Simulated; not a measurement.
TiPt3:

```
Pt Ti
1.0
     3.89700    0.00000    0.00000
     0.00000    3.89700    0.00000
     0.00000    0.00000    3.89700
Pt Ti
3 1
Cartesian
  1.9485 1.9485 0.0000
  1.9485 0.0000 1.9485
  0.0000 1.9485 1.9485
  0.0000 0.0000 0.0000
```

Program: an electronic-structure code. Alike in all runs: task band structure; potentials or basis all-electron LAPW, scalar-relativistic; no spin polarisation; cell as given; k mesh 7 × 7 × 7; smearing fermi-dirac 0.05 eV; basis error allowed 0.002 eV/atom.

Task: Order these runs on this cell by their pressure, lowest first.
A. level PBEsol; cutoff (eV) 254
B. level r2SCAN; cutoff (eV) 255
C. level PBE; cutoff (eV) 255
D. level LDA; cutoff (eV) 254

Result: D (-5.0 GPa), A (0.5 GPa), B (5.0 GPa), C (10.1 GPa).

Run times: 4 timed runs behind this (inputs of 4 atoms) took 37 to 39 s of wall time each, on 2 threads of Arm Neoverse V2. The hosts were shared with other jobs. The program was a development build.
